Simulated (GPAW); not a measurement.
**In2Au in GPAW: the effect of target pressure**

Crystal: In2Au.

```xyz
3
Lattice="0.0000 3.2510 3.2510 3.2510 0.0000 3.2510 3.2510 3.2510 0.0000" Properties=species:S:1:pos:R:3 pbc="T T T"
Au    0.0000    0.0000    0.0000
In    4.8765    4.8765    4.8765
In    1.6255    1.6255    1.6255
```

Alike in all runs:

| Property | Result |
| --- | --- |
| Program | GPAW 26.7.0 |
| Task | relaxation of cell and atoms |
| Functional | PBEsol |
| Potentials or basis | PAW data sets generated in the run's folder for this functional |
| Cutoff | 600 eV |
| Basis | pw |
| k mesh | 7 × 7 × 7 |
| Occupations | fermi-dirac, width 0.05 eV |
| Spin | no spin polarisation |

Each run relaxes the cell or the atoms first.

```tsv
target pressure	target pressure	relaxed volume (Å³/atom)
0 GPa	-	?
2 GPa	2 GPa	22.63
5 GPa	5 GPa	21.88
10 GPa	10 GPa	20.91
20 GPa	20 GPa	19.60
30 GPa	30 GPa	18.67
```

Q: What does the run with target pressure 0 GPa give?

A: Relaxed volume 23.28 Å³/atom.

Worked out: In Murnaghan's law V^(-B') rises as a straight line in P. The other rows fit best with B' = 5.6, V0 = 23.24 Å³/atom and B0 = 70 GPa, which gives 23.24 Å³/atom at 0 GPa, against the run's 23.28.

Caveats: with these Cu and Au data sets, volumes or pressures lay over 1.5 % or 2 GPa off other programs in two to four cells of ten; the real-space grid changes only in steps as the cell moves; the volume moved by over 15 % at a fixed basis, so the end points are rough (some runs).

Time and hardware: 6 timed runs behind this (PBEsol cell relaxation; inputs of 3 atoms) took 88 s to 2.5 min of wall time each (median 2 min), on one thread of Arm Neoverse V2. The hosts were shared with other jobs, which can slow a run.
